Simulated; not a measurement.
Input and command of a plane-wave DFT calculation:

```yaml
crystal:
  lattice:
    - [4.9152816797, 0.0, 0.0]
    - [-2.4576408399, 4.2567588014, 0.0]
    - [0.0, 0.0, 5.4220874377]
  atoms:
    - { symbol: Si, position: [0.4661190445, 0.0, 0.6113374225] }
    - { symbol: Si, position: [0.0, 0.4661190445, 0.2780040891] }
    - { symbol: Si, position: [0.5338809555, 0.5338809555, -0.0553292442] }
    - { symbol: O, position: [0.2739841229, 0.4101484779, 0.2202283379] }
    - { symbol: O, position: [0.5898515221, 0.863835645, 0.8868950046] }
    - { symbol: O, position: [0.136164355, 0.7260158771, 0.5535616712] }
    - { symbol: O, position: [0.4101484779, 0.2739841229, 0.7797716621] }
    - { symbol: O, position: [0.863835645, 0.5898515221, 0.1131049954] }
    - { symbol: O, position: [0.7260158771, 0.136164355, 0.4464383288] }
basis:
  ecutwfc: 420
kpoints:
  mp_grid: { grid: [6, 6, 4] }
hamiltonian:
  xc: pbe
  dispersion: d3bj
scf:
  occupations: { method: gaussian, width: 0.05 }
output:
  forces: true
  stress: true
  eigenvalues: true
```

```bash
dft run input.yaml --threads 2 --pin off --max-ram 5120MiB --backend cpu --events-out ev --progress --plain --runs-dir out
```

Processor: Intel(R) Xeon(R) Platinum 8488C (Sapphire Rapids), 2 threads, on a host shared with other jobs.

Task: How long does it run, and how much memory does it take?

Result: About 3 s on 2 threads of Intel(R) Xeon(R) Platinum 8488C (Sapphire Rapids), on a shared host, peak memory 0.43 GiB. It solves 33 bands at 30 k points (the mesh reduced by symmetry) with about 2209 plane waves, in 6 SCF iterations.
